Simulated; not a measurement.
Crystal: RbFe2As2.

```
CELL_PARAMETERS angstrom
-1.81906 1.81906 7.71132
1.81906 -1.81906 7.71132
1.81906 1.81906 -7.71132
ATOMIC_POSITIONS crystal
Rb 0.00000 0.00000 0.00000
As 0.65047 0.65047 0.00000
As 0.34953 0.34953 0.00000
Fe 0.25000 0.75000 0.50000
Fe 0.75000 0.25000 0.50000
```

The cell is a database's computed one.

Base run:

```yaml
Program: an electronic-structure code
Functional: PBEsol
Potentials_or_basis: built-in PAW
Cutoff: "420 eV (not typed: the program's choice for these potentials)"
k_mesh: 10 × 10 × 10
Occupations: fermi-dirac, width 0.05 eV
Spin: collinear spin, antiferromagnetic start
Starting_moments: "[0.0, 0.0, 0.0, 3.0, -3.0] μB"
```

Its results: band gap on the k mesh none (metal or under the smearing width); pressure -4.1 GPa; largest force 0.929 eV/Å.

Question: After a change of settings the same cell gave: band gap on the k mesh none (metal or under the smearing width); pressure -5.5 GPa; largest force 1.544 eV/Å. Which change was it?
A. spin from collinear spin, antiferromagnetic start to no spin polarisation
B. spin from collinear spin, antiferromagnetic start to collinear spin, ferromagnetic start; moments at the start from [0.0, 0.0, 0.0, 3.0, -3.0] to [0.0, 0.0, 0.0, 3.0, 3.0]
C. spin from collinear spin, antiferromagnetic start to collinear spin, ferromagnetic start; moments at the start from [0.0, 0.0, 0.0, 3.0, -3.0] to [0.0, 0.0, 0.0, 4.5, 4.5]
D. spin from collinear spin, antiferromagnetic start to collinear spin, random start; moments at the start from [0.0, 0.0, 0.0, 3.0, -3.0] to [0.0, 0.0, 0.0, -2.73, 2.25]

Answer: A.

Caveats: the PAW data sets come from PBE, with cores solved anew for the run's functional, which leaves a small shift of forces and pressure; the starting moments weren't kept (some runs); forces of over 1 eV/Å show positions far from the minimum, so gaps and moduli don't describe the material at rest (some runs).

Run times: 6 timed runs behind this (PBEsol single point; inputs of 5 atoms) needed 22 s to 4.4 min of wall time each (median 2.1 min), on one thread of Intel Xeon at 2.3 GHz. Launch command: `dft run input.yaml --threads 1 --pin off --max-ram 3584MiB --backend cpu --events-out ev --progress --plain --runs-dir out`. The hosts were shared with other jobs. The program was a development build.
